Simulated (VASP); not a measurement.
The system is MgPd.

```xyz
2
Lattice="3.1554 0.0000 0.0000 0.0000 3.1554 0.0000 0.0000 0.0000 3.1554" Properties=species:S:1:pos:R:3 pbc="T T T"
Mg    0.0000    0.0000    0.0000
Pd    1.5777    1.5777    1.5777
```

The cell comes from a database or a generator and needn't be the stable form of this composition.

| Quantity | Value |
| --- | --- |
| Program | VASP 6.6.1 |
| Task | relaxation of cell and atoms |
| Functional | PBE |
| Potentials or basis | VASP PAW PBE potentials, release 64 (Mg, Pd) |
| Cutoff | 600 eV |
| k mesh | 14 × 14 × 14 |
| Occupations | gaussian, width 0.1 eV |
| Spin | no spin polarisation |

At the start: pressure 2.7 GPa; volume 15.71 Å³/atom.

Task: Where does the relaxation end?

Result: Over 3 steps the energy falls by 3.5 meV/atom and the volume is 16.13 Å³/atom (+2.7 %); space group Pm-3m (No. 221, to 0.05 Å).

The path:
```csv
step,energy change (eV),largest force (eV/Å),pressure (GPa),volume (Å³)
1,0.0000,0.0000,2.71,31.42
2,-0.0058,0.0000,-1.05,32.64
3,-0.0070,0.0000,0.01,32.27
```

Final structure:
```xyz
2
Lattice="3.1837 0.0000 0.0000 0.0000 3.1837 0.0000 0.0000 0.0000 3.1837" Properties=species:S:1:pos:R:3 pbc="T T T"
Mg    0.0000    0.0000    0.0000
Pd    1.5918    1.5918    1.5918
```

The PBE cell relaxation behind this (2 atoms in its input) took 35 s of wall time on one MPI rank of Intel Xeon Platinum 8559C (Emerald Rapids). Launch command: `mpirun -np 1 vasp_std > vasp.out`. The host was shared with other jobs, which can slow a run.
